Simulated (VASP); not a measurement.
# MgSi (P4/mmm) in VASP: further runs, part 3 of 3

VASP 6.6.1. Earlier steps stand in the parts before.

### Step 5. Single point, PBEsol (atoms moved at random, drawn with an rms of 0.05 Å)

File INCAR:

```
PREC = Accurate
ENCUT = 520
EDIFF = 1E-7
ISMEAR = -1
SIGMA = 0.05
LREAL = False
LASPH = True
NELM = 60
ALGO = Normal
ISIF = 2
LWAVE = False
LCHARG = False
GGA = PS
NBANDS = 10
```

File KPOINTS:

```
Automatic mesh
0
Gamma
  9 9 7
```

File POSCAR:

```
MgSi
1.0
    2.9083940000      0.0000000000      0.0000000000
    0.0000000000      2.9083940000      0.0000000000
    0.0000000000      0.0000000000      4.1034270000
Si Mg
1 1
Direct
    0.5064680000      0.4804430000      0.4881030000
   -0.0043900000      0.0080500000      0.0030820000
```

Potentials or basis: VASP PAW PBE potentials, release 64 (Si, Mg).

Run with:

```bash
cat potpaw_PBE.64/Si/POTCAR potpaw_PBE.64/Mg/POTCAR > POTCAR
mpirun -np 1 vasp_std > vasp.out
```

OUTCAR:

```text
PREC = Accurate
   ENCUT = 520
   EDIFF = 1E-7
   ISMEAR = -1
   LREAL = False
   LASPH = True
   NELM = 60
   ISIF = 2
   GGA = PS

 ion  position               nearest neighbor table
   1  0.506  0.480  0.488-   2 2.81   2 2.84   2 2.89   2 2.89   2 2.92   2 2.93   2 2.97   2 3.00

   2  0.996  0.008  0.003-   1 2.81   1 2.84   1 2.89   1 2.89   1 2.92   1 2.93   1 2.97   1 3.00

  LATTYP: Found a simple tetragonal cell.
 ALAT       =     2.9083940000
 C/A-ratio  =     1.4108910278

  Lattice vectors:

 A1 = (   2.9083940000,   0.0000000000,   0.0000000000)
 A2 = (   0.0000000000,   2.9083940000,   0.0000000000)
 A3 = (   0.0000000000,   0.0000000000,   4.1034270000)

Analysis of symmetry for initial positions (statically):
=====================================================================
 Subroutine PRICEL returns:
 Original cell was already a primitive cell.

 Routine SETGRP: Setting up the symmetry group for a
 simple tetragonal supercell.

 Subroutine GETGRP returns: Found  1 space group operations
 (whereof  1 operations were pure point group operations)
 out of a pool of 16 trial point group operations.

The static configuration has the point symmetry C_1 .

Analysis of symmetry for dynamics (positions and initial velocities):
=====================================================================
 Subroutine PRICEL returns:
 Original cell was already a primitive cell.

 Routine SETGRP: Setting up the symmetry group for a
 simple tetragonal supercell.

 Subroutine GETGRP returns: Found  1 space group operations
 (whereof  1 operations were pure point group operations)
 out of a pool of 16 trial point group operations.

The dynamic configuration has the point symmetry C_1 .

 Subroutine INISYM returns: Found  1 space group operations
 (whereof  1 operations are pure point group operations),
 and found     1 'primitive' translations

----------------------------------------------------------------------------------------

                                     Primitive cell

  volume of cell :      34.7099

  direct lattice vectors                    reciprocal lattice vectors
     2.908394000  0.000000000  0.000000000     0.343832369  0.000000000  0.000000000
     0.000000000  2.908394000  0.000000000     0.000000000  0.343832369  0.000000000
     0.000000000  0.000000000  4.103427000     0.000000000  0.000000000  0.243698743

  length of vectors
     2.908394000  2.908394000  4.103427000     0.343832369  0.343832369  0.243698743

  position of ions in fractional coordinates (direct lattice)
     0.506468000  0.480443000  0.488103000
     0.995610000  0.008050000  0.003082000

  ion indices of the primitive-cell ions
   primitive index   ion index
                 1           1
                 2           2

----------------------------------------------------------------------------------------

 KPOINTS: Automatic mesh

Automatic generation of k-mesh.
 Grid dimensions read from file:
 generate k-points for:    9    9    7

 Generating k-lattice:

  Cartesian coordinates                     Fractional coordinates (reciprocal lattice)
     0.038203597  0.000000000  0.000000000     0.111111111  0.000000000  0.000000000
     0.000000000  0.038203597  0.000000000     0.000000000  0.111111111  0.000000000
     0.000000000  0.000000000  0.034814106     0.000000000  0.000000000  0.142857143

  Length of vectors
     0.038203597  0.038203597  0.034814106

  Shift w.r.t. Gamma in fractional coordinates (k-lattice)
     0.000000000  0.000000000  0.000000000

 Subroutine IBZKPT returns following result:
 ===========================================

 Found    284 irreducible k-points:

 Following reciprocal coordinates:
            Coordinates               Weight
  0.000000  0.000000  0.000000      1.000000
  0.111111  0.000000  0.000000      2.000000
  0.000000  0.111111  0.000000      2.000000
  0.222222  0.000000  0.000000      2.000000
  0.000000  0.222222  0.000000      2.000000
  0.333333  0.000000  0.000000      2.000000
[... 16 lines left out ...]
  0.111111  0.444444  0.000000      2.000000
  0.222222  0.222222  0.000000      2.000000
 [... further k-points ...]
   k-points           NKPTS =    284   k-points in BZ     NKDIM =    284   number of bands    NBANDS=     10
   number of dos      NEDOS =    301   number of ions     NIONS =      2
   total plane-waves  NPLWV =  18432
   dimension x,y,z NGX =    24 NGY =   24 NGZ =   32
   dimension x,y,z NGXF=    48 NGYF=   48 NGZF=   64
   ions per type =               1   1
   NGX,Y,Z   is equivalent  to a cutoff of  13.72, 13.72, 12.96 a.u.
   NGXF,Y,Z  is equivalent  to a cutoff of  27.44, 27.44, 25.93 a.u.
 SYSTEM =  unknown system
   PREC   = accura    normal or accurate (medium, high low for compatibility)
   ISTART =      0    job   : 0-new  1-cont  2-samecut
   ICHARG =      2    charge: 1-file 2-atom 10-const
   ISPIN  =      1    spin polarized calculation?
   LNONCOLLINEAR =      F non collinear calculations
   LSORBIT =      F    spin-orbit coupling
   LASPH  =      T    aspherical Exc in radial PAW
   ENCUT  =  520.0 eV  38.22 Ry    6.18 a.u.   5.41  5.41  7.63*2*pi/ulx,y,z
   NELM   =     60;   NELMIN=  2; NELMDL= -5     # of ELM steps
   EDIFF  = 0.1E-06   stopping-criterion for ELM
   LREAL  =      F    real-space projection
   EDIFFG = 0.1E-05   stopping-criterion for IOM
   NSW    =      0    number of steps for IOM
   IBRION =     -1    ionic relax: 0-MD 1-quasi-New 2-CG
   NFREE  =      0    steps in history (QN), initial steepest desc. (CG)
   ISIF   =      2    stress and relaxation
   ISYM   =      2    0-nonsym 1-usesym 2-fastsym
   POTIM  = 0.5000    time-step for ionic-motion
   TEBEG  =    0.0;   TEEND  =   0.0 temperature during run
   PSTRESS=    0.0 pullay stress
   NELECT =       6.0000    total number of electrons
   NUPDOWN=      -1.0000    fix difference up-down
   EMIN   =  10.00;   EMAX   =-10.00  energy-range for DOS
   EFERMI =   0.00;   METHOD = LEGACY
   ISMEAR =    -1;   SIGMA  =   0.05  broadening in eV -4-tet -1-fermi 0-gaus
   EFERMI_NEDOS =   21; number of points for ismear=-14 and -15
   IALGO  =     38    algorithm
   IMIX   =      4    mixing-type and parameters
     AMIX     =   0.40;   BMIX     =  1.00
     AMIX_MAG =   1.60;   BMIX_MAG =  1.00
  volume/ion in A,a.u.               =      17.35       117.12
  Fermi-wavevector in a.u.,A,eV,Ry     =   0.911957  1.723348 11.315488  0.831665
  Thomas-Fermi vector in A             =   2.036296
   LORBIT       =      0    0 simple, 1 ext, 2 COOP (PROOUT), +10 PAW based schemes
   GGA     = PS    functional components
   LHFCALC =     F    Hartree Fock is set to
   AEXX    =    0.0000 exact exchange contribution
   IVDW    =     0    specifies the selected vdW correction
   LEPSILON=     F    determine dielectric tensor
   LRPA    =     F    only Hartree local field effects (RPA)
 non-spin polarized calculation
  energy-cutoff  :      520.00
  volume of cell :       34.71
 maximum number of plane-waves:       950
 NGX is ok and might be reduce to    24
   NGX = 11   NGY = 11   NGZ = 15

 number of electron       6.0000000 magnetization

 Free energy of the ion-electron system (eV)
  ---------------------------------------------------
  ext. energy  EPLUGINS =         0.00000000
  ---------------------------------------------------
  free energy    TOTEN  =        -7.32168021 eV

  energy without entropy =       -7.31443378  energy(sigma->0) =       -7.31805700

 E-fermi :   5.9661     XC(G=0):  -9.9649

 val. band max:        5.9628502540   @ k =   0.4444   0.1111   0.0000
 cond. band min:       5.9802124036   @ k =   0.4444  -0.4444   0.2857
 fundamental gap:      0.0173621496
 Fermi energy:         5.9661021289

 k-point     1 :       0.0000    0.0000    0.0000
  band No.  band energies     occupation
      1      -5.1603      2.00000
      2       3.2631      2.00000
      3       5.0934      2.00000
      4      10.4401      0.00000
      5      10.4459      0.00000
      6      11.5189      0.00000
      7      14.4004      0.00000
      8      18.5623      0.00000
      9      18.5818      0.00000
     10      18.9729      0.00000
[... 287 lines left out ...]
 k-point    24 :       0.2222    0.2222    0.0000
  band No.  band energies     occupation
      1      -3.5147      2.00000
      2       4.7170      2.00000
      3       5.4715      1.99990
      4       6.3473      0.00098
      5       6.8813      0.00000
      6      14.0360      0.00000
      7      14.2753      0.00000
      8      14.4738      0.00000
      9      15.3518      0.00000
     10      17.3622      0.00000

 [... further k-points ...]
[... 5 lines left out ...]
  --------------------------------------------------------------------------------------
  -------------------------------------------------------------------------------------
  Total        0.1590199      0.1509778     -1.1649579     -0.0156717      0.0589903     -0.0235219
  in kB        7.3402178      6.9690021    -53.7734134     -0.7233937      2.7229401     -1.0857502
  external PRESSURE =     -13.1547312 kB  Pullay stress =       0.0000000 kB

 VOLUME and BASIS-vectors are now :
 -----------------------------------------------------------------------------
  energy-cutoff  :      520.00
  volume of cell :       34.71
      direct lattice vectors                 reciprocal lattice vectors
     2.908394000  0.000000000  0.000000000     0.343832369  0.000000000  0.000000000
     0.000000000  2.908394000  0.000000000     0.000000000  0.343832369  0.000000000
     0.000000000  0.000000000  4.103427000     0.000000000  0.000000000  0.243698743

 POSITION                                       TOTAL-FORCE (eV/Angst)
 -----------------------------------------------------------------------------------
      1.47301      1.39732      2.00290        -0.055584      0.139150      0.228766
      2.89563      0.02341      0.01265         0.055584     -0.139150     -0.228766
 -----------------------------------------------------------------------------------
    total drift:                               -0.000001      0.000056      0.000023

  FREE ENERGIE OF THE ION-ELECTRON SYSTEM (eV)
  ---------------------------------------------------
  free  energy   TOTEN  =        -7.3216802123 eV

  energy  without entropy=       -7.3144337815  energy(sigma->0) =       -7.31805700
```

stdout:

```text
POSCAR found type information on POSCAR SiMg
 POSCAR found :  2 types and       2 ions
 scaLAPACK will be used
 -----------------------------------------------------------------------------
|                                                                             |
|                                                                             |
|     You enforced a specific xc type in the INCAR file but a different       |
|     I HOPE YOU KNOW WHAT YOU ARE DOING!                                     |
|                                                                             |
 -----------------------------------------------------------------------------

 LDA part: xc-table for (Slater+PW92), standard interpolation
 POSCAR, INCAR and KPOINTS ok, starting setup
 FFT: planning ... GRIDC
 FFT: planning ... GRID_SOFT
 FFT: planning ... GRID
 WAVECAR not read
 entering main loop
```

It took 40 s on 1 thread of Intel Xeon Platinum 8259CL at 2.50GHz (Skylake/Cascade Lake), shared host; peak memory 0.23 GiB.

What came out:

* Free energy: -7.3217 eV
* Pressure: -1.3 GPa
* Largest force: 0.273 eV/Å
* Band gap on the k mesh: none (metal or under the smearing width)

Forces on the atoms (eV/Å):
```
Si  -0.056  0.139  0.229
Mg   0.056 -0.139 -0.229
```

Stress tensor (GPa, compression positive):
```
 0.73 -0.07 -0.11
-0.07  0.70  0.27
-0.11  0.27 -5.38
```

Caveat: the PAW data sets were made with another functional, which shifts forces and pressure a little.

### Step 6. Overview

```csv
level,cell,ladder,gap on the mesh (eV),pressure (GPa),largest force (eV/Å)
PBE,as given,-,none,-0.1,-
PBE,"atoms moved at random, drawn with an rms of 0.05 Å",-,none,0.1,0.28
PBEsol,as given,free,none,-1.5,-
PBEsol,"atoms moved at random, drawn with an rms of 0.05 Å",free,none,-1.3,0.27
```

Alike in all rows: task single point; potentials or basis VASP PAW PBE potentials, release 64 (Si, Mg); no spin polarisation; k mesh 9 × 9 × 7; cutoff (eV) 520; smearing fermi-dirac 0.05 eV.

Caveats: the PAW data sets were made with another functional, which shifts forces and pressure a little (some runs).

Absolute energies hang on the potentials; compare differences alone.
